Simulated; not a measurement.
input.yaml

```yaml
crystal:
  lattice:
    - [0.0, 2.72525, 2.72525]
    - [2.72525, 0.0, 2.72525]
    - [2.72525, 2.72525, 0.0]
  atoms:
    - { symbol: Ga, position: [0.0, 0.0, 0.0] }
    - { symbol: P, position: [0.25, 0.25, 0.25] }
basis:
  ecutwfc: 500
kpoints:
  mp_grid: { grid: [6, 6, 6] }
hamiltonian:
  xc: r2scan
scf:
  occupations: { method: gaussian, width: 0.1 }
output:
  forces: true
  stress: true
  eigenvalues: true
```

Command:
```bash
dft run input.yaml --threads 1 --pin off --max-ram 2560MiB --backend cpu --events-out ev --progress --plain --runs-dir out
```

All numbers below come from DFT r2SCAN, scalar-relativistic, plane waves, PAW.

From the run's log, abridged:

```
Pseudopotentials: kind: paw
Pseudopotential: Ga, paw, valence charge 13, recommended cutoff 500 eV (meta_gga)
Pseudopotential: P, paw, valence charge 5, recommended cutoff 500 eV (meta_gga)
Functional definition: r2SCAN
Crystal: 2 atoms, lattice volume = 40.481 Å³
Basis set: ecut = 500 eV, 965 PW (Γ), exchange–correlation on 120×120×120 points (64 copies of the dense FFT grid, shifted against one another)
Bands: 13, of which v1, the nominal top of the filled ones, is band 9 counted from 1 (8 counted from 0)
Symmetry: 24 space group operations
Space group: F-43m (ITA 216), of the structure as read, at distance tolerance 3.4e-5 Å
k-points: 16 of 216 (time reversal used)
Initial density: superposition of atomic densities (neutral atoms: chi_scale 0, normalization atom), corrected by the library's trained network
Initial wavefunctions: pseudopotential atomic-orbital guess
Functional: x = r2scan, c = r2scan; τ floored in thin density (d = 2e-4 eV/Å³)
SCF iter   1: F=—  HF=-4550.460839 eV  |F-HF|=—  |Δ(HF+E_count)|=         —  Δρ=8.86e-3  dr2=1.78e-2  dr2_τ=7.49e-3  ethr=1.77e-3  ⟨swp⟩=5.4  Hψ=1297  notcnv=0
SCF iter   2: F=—  HF=-4550.472080 eV  |F-HF|=—  |Δ(HF+E_count)|=   1.12e-2  Δρ=2.35e-3  dr2=3.09e-3  dr2_τ=9.30e-5  ethr=9.86e-5  ⟨swp⟩=2.0  Hψ=544  notcnv=0
SCF iter   3: F=—  HF=-4550.470574 eV  |F-HF|=—  |Δ(HF+E_count)|=   1.51e-3  Δρ=1.76e-3  dr2=5.35e-4  dr2_τ=7.54e-6  ethr=1.72e-5  ⟨swp⟩=2.0  Hψ=359  notcnv=0
SCF iter   4: F=—  HF=-4550.470818 eV  |F-HF|=—  |Δ(HF+E_count)|=   2.44e-4  Δρ=2.60e-4  dr2=4.55e-5  dr2_τ=4.64e-7  ethr=2.97e-6  ⟨swp⟩=2.8  Hψ=349  notcnv=0
SCF iter   5: F=—  HF=-4550.470804 eV  |F-HF|=—  |Δ(HF+E_count)|=   1.43e-5  Δρ=9.10e-5  dr2=3.05e-6  dr2_τ=2.96e-8  ethr=2.53e-7  ⟨swp⟩=2.2  Hψ=270  notcnv=0
SCF iter   6: F=-4550.470803 eV  HF=-4550.470803 eV  |F-HF|=6.30e-8  |Δ(HF+E_count)|=   8.81e-7  Δρ=1.03e-5  dr2=4.66e-8  dr2_τ=3.63e-9  ethr=5.56e-10  ⟨swp⟩=5.4  Hψ=1264  notcnv=0
SCF 1 converged in 6 iterations: F = -4550.470803 eV  dr2 = 4.66e-8
SCF converged after 6 iterations
Free energy (F): -4550.470803 eV
Harris-Foulkes:  -4550.470803 eV  (|F-HF|=6.30e-8)
Internal energy: -4550.470803 eV  (E = F + TS)
E sigma→0 (E₀):  -4550.470803 eV
Fermi energy:    7.857261 eV
--- Per-component energies (eV) ---
  E_band       = -67.585597
  E_kinetic    = 185.532457
  E_local      = -2202.774471  (includes V_loc(G=0)·N_el)
  E_nonlocal   = 460.486454
  E_hartree    = 1020.545704
  E_xc         = -120.993711
  E_vxc        = -124.835021  (∫ρ·V_xc dr)
  E_paw        = -2579.878340  (= ΣΔE_a)
  E_vpaw       = -433.102982  (= ΣTr[D̂ρ^β])
  E_aug_tail   = -0.000042  (compensation charges beyond the density's cutoff)
  E_vtau       = 6.011782  (kinetic-family band-sum trace: ∫τ·v_τ [+ j·A + Jᵃ·Aᵃ] dr)
  E_ewald      = -1312.644944
  E_core_change = -0.743912  (= ΣΔE_core)
  E_smearing   =  0.000000  (= −TS)
--- Forces (eV/Å), atoms counted from 1 ---
  atom   1  Ga     0.00000000     0.00000000     0.00000000
  atom   2  P      0.00000000     0.00000000     0.00000000
--- Stress (GPa, compression-positive) ---
        0.071337       0.000000       0.000000
        0.000000       0.071337       0.000000
        0.000000       0.000000       0.071337
  P = ⅓ Tr σ = 0.0713 GPa (0.713 kbar)
--- Band table (eV; the first three rows and the last of 16) ---
  k-point 0: bands = ["-8.0896", "-8.0896", "-8.0896", "-7.9772", "-7.9772", "-6.1212", "6.9050", "6.9050", "6.9050", "9.2696", "11.0751", "11.0751", "11.0751"]
  k-point 1: bands = ["-8.1168", "-8.0811", "-8.0811", "-7.9771", "-7.9771", "-5.7458", "4.4922", "6.5184", "6.5184", "9.7318", "11.6505", "11.6505", "12.3825"]
  k-point 2: bands = ["-8.1627", "-8.0673", "-8.0673", "-7.9735", "-7.9735", "-4.7534", "1.5432", "5.9561", "5.9561", "9.1795", "12.0417", "12.0417", "15.0867"]
  k-point 15: bands = ["-8.2073", "-8.0392", "-8.0240", "-7.9994", "-7.9631", "-2.9526", "0.1026", "3.3972", "3.5206", "10.6866", "10.8916", "14.9624", "15.0054"]
```

The run converged.

Time: 2.8 s on 1 thread of Arm Neoverse V1, with other jobs on the host, peak memory 0.39 GiB.

The k mesh is coarse.